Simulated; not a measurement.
Crystal: EuGa2.

```xyz
3
Lattice="4.3450 0.0000 0.0000 -2.1725 3.7629 0.0000 0.0000 0.0000 4.5200" Properties=species:S:1:pos:R:3 pbc="T T T"
Eu    0.0000    0.0000    0.0000
Ga    2.1725    1.2543    2.2600
Ga    0.0000    2.5086    2.2600
```

```yaml
Program: an electronic-structure code
Task: single point
Functional: PBE
Potentials_or_basis: built-in PAW
Cutoff: "420 eV (not typed: the program's choice for these potentials)"
k_mesh: 7 × 7 × 6
Occupations: fermi-dirac, width 0.05 eV
Spin: collinear spin, ferromagnetic start
Starting_moments: "[7.0, 0.0, 0.0] μB"
```

On this cell: pressure -1.2 GPa; largest force under 0.003 eV/Å; net moment 6.96 μB per cell; site moments Eu +6.77; Ga -0.01 μB; band gap on the k mesh none (metal or under the smearing width).

The same run follows on a disturbed copy (atoms moved at random, drawn with an rms of 0.05 Å):

```
CELL_PARAMETERS angstrom
4.34500 0.00000 0.00000
-2.17250 3.76288 0.00000
0.00000 0.00000 4.52000
ATOMIC_POSITIONS crystal
Eu 0.98991 0.98283 0.00577
Ga 0.66004 0.33169 0.50747
Ga 0.33166 0.65476 0.49739
```

Task: What does the disturbed cell give?

Result: The energy (extrapolated to zero smearing) moves by +4.3 meV/atom; pressure -1.1 GPa; largest force 0.406 eV/Å; net moment 6.96 μB per cell; site moments Eu +6.76; Ga -0.01 μB; band gap on the k mesh none (metal or under the smearing width).

Forces in eV/Å, atoms in the order of the input:
```
Eu   0.009  0.084 -0.039
Ga   0.291 -0.283  0.011
Ga  -0.300  0.199  0.027
```

Stress tensor (GPa, compression positive):
```
-0.75 -0.51  0.01
-0.51 -1.56 -0.03
 0.01 -0.03 -1.11
```

Caveats: spin-orbit coupling is left out, which moves the levels of the heavy elements; without U or exact exchange the f levels are misplaced, which can close gaps and shift moments and volumes.

Of two timed runs behind this (PBE single point; inputs of 3 atoms), the shorter took 6.5 s of wall time and the longer 47 s, on 2 threads of Arm Neoverse V2. Launch command: `dft run input.yaml --threads 2 --pin off --max-ram 5120MiB --backend cpu --events-out ev --progress --plain --runs-dir out`. The hosts were shared, and the program was a development build.
